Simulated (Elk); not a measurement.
VRu: near-edge spectrum at the V L2,3 edge

```
V Ru
1.0
     3.00000    0.00000    0.00000
     0.00000    3.00000    0.00000
     0.00000    0.00000    3.00000
V Ru
1 1
Cartesian
  1.5000 1.5000 1.5000
  0.0000 0.0000 0.0000
```

Atoms are numbered in the order listed.

The cell is COD entry 1527980, as deposited and not checked against the literature; nothing was relaxed.

These are results of DFT, PBE, all-electron APW+lo, Dirac cores, scalar-relativistic bands with second-variational spin-orbit coupling in Elk 11.2.3 with local patches, not measurements.

Sampling and basis: a Γ-centred 10×10×10 k mesh, Fermi–Dirac smearing of 0.272 eV, R·Kmax = 8 on the mean sphere radius, lmax = 10, spin-polarised from start moments V1 up (the moments died away, and the run ended non-magnetic); no run of a second program bears this one out, and levels, gaps and moments can depend on Elk's basis and start; second-variational spin–orbit splittings of p shells run somewhat low.

The V 2p shell is put among the bands by a local orbital, and Im ε is summed over dipole transitions between independent particles: no core hole and no many-body shifts, Lorentzian width 0.27 eV, then smoothed by a Gaussian of σ = 0.45 eV. The mean is that of the xx, yy and zz components. Energies count from the threshold (the core level to the lowest empty state), 495 eV on the Kohn–Sham scale; measured edges lie higher. Transitions from the deeper spin–orbit partner start 7.0 eV higher, and overlap the range shown. Heights depend on the basis, and the smearing of the occupations adds weight just under the threshold. Peak positions grow less certain, by 1 to 2 eV, past some 12 eV over an onset, and fine ripples come from the finite k mesh.

Intensity scaled to 100 at the maximum of the mean:

```json
{"E − threshold (eV)": "-1.4", "mean": "6"}
{"E − threshold (eV)": "-0.7", "mean": "18"}
{"E − threshold (eV)": "0.0", "mean": "55"}
{"E − threshold (eV)": "0.8", "mean": "95"}
{"E − threshold (eV)": "1.5", "mean": "96"}
{"E − threshold (eV)": "2.2", "mean": "69"}
{"E − threshold (eV)": "2.9", "mean": "37"}
{"E − threshold (eV)": "3.6", "mean": "22"}
{"E − threshold (eV)": "4.3", "mean": "17"}
{"E − threshold (eV)": "5.0", "mean": "14"}
{"E − threshold (eV)": "5.8", "mean": "13"}
{"E − threshold (eV)": "6.5", "mean": "18"}
{"E − threshold (eV)": "7.2", "mean": "36"}
{"E − threshold (eV)": "7.9", "mean": "51"}
{"E − threshold (eV)": "8.6", "mean": "51"}
{"E − threshold (eV)": "9.3", "mean": "41"}
{"E − threshold (eV)": "10.0", "mean": "29"}
{"E − threshold (eV)": "10.8", "mean": "21"}
{"E − threshold (eV)": "11.5", "mean": "18"}
{"E − threshold (eV)": "12.2", "mean": "16"}
{"E − threshold (eV)": "12.9", "mean": "15"}
{"E − threshold (eV)": "13.6", "mean": "14"}
{"E − threshold (eV)": "14.3", "mean": "13"}
{"E − threshold (eV)": "15.0", "mean": "13"}
{"E − threshold (eV)": "15.8", "mean": "14"}
{"E − threshold (eV)": "16.5", "mean": "17"}
{"E − threshold (eV)": "17.2", "mean": "16"}
{"E − threshold (eV)": "17.9", "mean": "14"}
```

(1) List the distinct peaks of the mean spectrum (prominence of 5 units or more within this range), on the full energy grid.

Answers

(1) 1.2 eV (100), 8.2 eV (52).

Run time: the Elk run behind this (2 atoms in its input) needed 27 min on one thread (processor not recorded).
